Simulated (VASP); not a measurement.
A run of VASP 6.6.1 is set up as follows.

Contents of INCAR:

```
PREC = Accurate
ENCUT = 520
EDIFF = 1E-6
ISMEAR = 0
SIGMA = 0.1
LREAL = False
LASPH = True
NELM = 60
ALGO = Normal
ISIF = 2
LWAVE = False
LCHARG = False
GGA = PS
NBANDS = 15
```

File KPOINTS:

```
regular mesh
0
Gamma
  12 12 12
```

File POSCAR:

```
MgSn
1.0
    0.0000000000      3.0464539263      3.0464539263
    3.0464539263      0.0000000000      3.0464539263
    3.0464539263      3.0464539263      0.0000000000
Mg Sn
1 1
Direct
    0.0000000000      0.0000000000      0.0000000000
    0.5000000000      0.5000000000      0.5000000000
```

Potentials or basis: VASP PAW PBE potentials, release 64 (Mg, Sn_d).

Run with:

```sh
$ cat potpaw_PBE.64/Mg/POTCAR potpaw_PBE.64/Sn_d/POTCAR > POTCAR
$ mpirun -np 1 vasp_std > vasp.out
```

**Question.** What does it give for the band gap on the k mesh?

**Answer.** None (metal or under the smearing width).

**Question.** Predict the pressure.

**Answer.** -3.2 GPa.

Caveat: the PAW data sets were made with another functional, which shifts forces and pressure a little.

Time and hardware: the PBEsol single point behind this (2 atoms in its input) needed 23 s on one MPI rank of AMD EPYC 9R45 (Zen 5). The host was shared with other jobs.
